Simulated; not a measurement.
Relax this structure to zero stress and force, keeping its symmetry:

```
Ti Al C
1.0
     4.17888    0.00000    0.00000
     0.00000    4.17888    0.00000
     0.00000    0.00000    4.17888
Ti Al C
3 1 1
Direct
  0.50000 0.50000 0.00000
  0.50000 0.00000 0.50000
  0.00000 0.50000 0.50000
  0.00000 0.00000 0.00000
  0.50000 0.50000 0.50000
```

Level of theory: DFT PBE+D3(BJ), scalar-relativistic, plane waves, PAW.

Settings: cutoff 420 eV, Γ-centred mesh 8×8×8 on the computed 5-atom cell, Gaussian smearing of 0.10 eV; no spin polarisation.

**Question.** What does it relax to?

**Answer.** The volume decreases by 0.50 Å³/atom to 14.09 Å³/atom, and the energy falls by 8.7 meV/atom. Final structure:
```xyz
5
Lattice="4.1304 0.0000 0.0000 0.0000 4.1304 0.0000 0.0000 0.0000 4.1304" Properties=species:S:1:pos:R:3 pbc="T T T"
Ti    2.0652    2.0652    0.0000
Ti    2.0652    0.0000    2.0652
Ti    0.0000    2.0652    2.0652
Al    0.0000    0.0000    0.0000
C     2.0652    2.0652    2.0652
```

Course of the relaxation (steps run on the plane waves of an earlier cell, and the basis is chosen afresh near the end, so energy and pressure can step there; trial steps that raised the energy were taken back; energies are free energies):

```
step E − E_final (meV/atom) P (GPa) V (Å³/atom)
   1                     8.7    -5.36        14.60
   2                    -0.1     0.99        14.01
   3                    -0.3    -0.05        14.10
   4                    -0.3     0.00        14.09
   5                     0.0    -0.02        14.09
```

Cost: 1 run of about 0.18 core-minutes, on Intel Xeon 6975P-C (Granite Rapids) (shared hosts).